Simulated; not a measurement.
# LiMnAs (P4/nmm): equation of state

One table from this session's results is given with a row withheld; the runs are named, their logs left out.

Method: DFT PBE, scalar-relativistic, plane waves, PAW.

These runs use a low cutoff (300 eV) and a coarse mesh on purpose, to show what cheap settings give: their numbers aren't properties of the material.

## The starting structure

Symmetry: P4/nmm, No. 129, tetragonal system. The conventional cell has a = 4.162 Å, b = 4.162 Å, c = 6.109 Å, α = 90.00°, β = 90.00°, γ = 90.00°. Li (site symmetry -4m2) has 4 As at 2.64 Å and 4 Li at 2.94 Å as nearest neighbours. Around Mn (site symmetry -4m2) lie 4 As at 2.53 Å. As (site symmetry 4mm) has 4 Mn at 2.53 Å and 4 Li at 2.64 Å as nearest neighbours.

Coordinates:

```
CELL_PARAMETERS angstrom
4.16154 0.00000 0.00000
0.00000 4.16154 0.00000
0.00000 0.00000 12.21765
ATOMIC_POSITIONS crystal
Li 0.00000 0.00000 0.25000
Li 0.50000 0.50000 0.25000
Mn 0.00000 0.00000 0.00000
Mn 0.50000 0.50000 0.00000
As 0.00000 0.50000 0.38260
As 0.50000 0.00000 0.11740
Li 0.00000 0.00000 0.75000
Li 0.50000 0.50000 0.75000
Mn 0.00000 0.00000 0.50000
Mn 0.50000 0.50000 0.50000
As 0.00000 0.50000 0.88260
As 0.50000 0.00000 0.61740
```

This cell comes from an earlier session at PBE: 17.633 Å³/atom at -0.01 GPa, on a 4×4×2 mesh. The large moments point both ways and cancel.

Volume factors to run: 0.980, 1.020, 0.960, 1.040.

Set-up of the first run:

Input file input.yaml:

```yaml
crystal:
  lattice:
    - [4.1336117971, 0.0, 0.0]
    - [0.0, 4.1336117971, 0.0]
    - [0.0, 0.0, 12.1356528178]
  atoms:
    - { symbol: Li, position: [0.0, 0.0, 0.2500002033] }
    - { symbol: Li, position: [0.5, 0.5, 0.2499997967] }
    - { symbol: Mn, position: [0.0, 0.0, 0.0], spin: 3.93 }
    - { symbol: Mn, position: [0.5, 0.5, 0.0], spin: -3.93 }
    - { symbol: As, position: [0.0, 0.5, 0.3826038222] }
    - { symbol: As, position: [0.5, 0.0, 0.1173961778] }
    - { symbol: Li, position: [0.0, 0.0, 0.7499997967] }
    - { symbol: Li, position: [0.5, 0.5, 0.7500002033] }
    - { symbol: Mn, position: [0.0, 0.0, 0.5], spin: -3.93 }
    - { symbol: Mn, position: [0.5, 0.5, 0.5], spin: 3.93 }
    - { symbol: As, position: [0.0, 0.5, 0.8826038222] }
    - { symbol: As, position: [0.5, 0.0, 0.6173961778] }
basis:
  ecutwfc: 300
  ecutrho_ratio: 4
kpoints:
  mp_grid: { grid: [4, 4, 2] }
hamiltonian:
  xc: pbe
scf:
  occupations: { method: gaussian, width: 0.05 }
output:
  forces: true
  stress: true
  eigenvalues: true
  populations: true
magnetization:
  spin_polarized: true
relax:
  f_tol: 0.01
  max_steps: 40
  cell: { stress_tol: 0.1, fix: [volume] }
```

Launch:

```sh
dft run input.yaml --threads 1 --pin off --max-ram 2560MiB --backend cpu --events-out ev --progress --plain --runs-dir out
```

Among the steps run: At 0.980 of the relaxed volume; At 1.020 of the relaxed volume; At 0.960 of the relaxed volume; Volume × 1.040.

One of the session's tables, all rows but one given; the rest of the session is left out.

It belongs to the step «Energy and pressure against volume». 

```
volume (Å³/atom)  energy (meV/atom)  pressure (GPa)  gap (eV)  moment of atom 3 (μB)
          16.927               5.37            2.01      0.20                   3.48
          17.280               1.28            0.97      0.25                   3.53
          17.633               0.00           -0.01      0.28                   3.58
          17.985                  ?               ?         ?                      ?
          18.338               5.32           -1.72      0.36                   3.66
```

Estimate the missing values for volume (Å³/atom) = 17.985.

Worked estimate for «energy (meV/atom)». A straight line through the neighbours (17.633, 0.00) and (18.338, 5.32) gives 0.00 + (5.32 − 0.00) × (17.985 − 17.633) / (18.338 − 17.633) = 2.66; a parabola fitted to 3 rows on both sides gives 1.34.

**Answer.** energy (meV/atom): 1.40; pressure (GPa): -0.89; gap (eV): 0.32; moment of atom 3 (μB): 3.62. In «energy (meV/atom)» the line misses by +1.26 and the parabola by -0.06.

Limits of these values: Warnings in the runs' records: cutoff below recommended, anti translation declined, stability check not made.

Timing: 5 of the runs behind this (inputs of 12 atoms) took 44 to 75 s of wall time each (median 56 s), on one thread of Intel Xeon 6975P-C (Granite Rapids). The hosts were shared with other jobs. The program was a development build.
